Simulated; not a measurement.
## TiW: equation of state with LDA

Crystal: TiW.

```
W Ti
1.0
     1.59373   -2.25463    0.00000
     1.59373    2.25463    0.00000
     0.00000    0.00000    4.46812
W Ti
1 1
Direct
  0.50000 0.50000 0.50000
  0.00000 0.00000 0.00000
```

The cell comes from a database or a generator and needn't be the stable form of this composition.

```
Program             : unnamed code
Task                : equation of state
Functional          : LDA
Potentials or basis : built-in PAW
Cutoff              : 420 eV
Density cutoff      : 1680 eV
k mesh              : 10 × 10 × 6
Occupations         : fermi-dirac, width 0.05 eV
Spin                : no spin polarisation
```

- Equilibrium volume: 15.23 Å³/atom
- Bulk modulus at fixed shape and positions: 220 GPa
- Pressure derivative of the bulk modulus: 3.9

Energy against volume, from the lowest point:
```csv
volume (Å³/atom),energy (meV/atom)
15.092,0.00
15.413,0.68
15.734,10.14
16.055,27.52
16.376,52.05
16.697,83.04
17.018,119.89
```

All runs of the series together: 17 s on 2 threads of Arm Neoverse V1 (shared host).

Caveat: the cell was scaled at fixed shape and fractional positions, which overstates the stiffness of a crystal with free parameters, most of all of layers and chains. The run has no spin-orbit coupling, so splittings on W are missing.
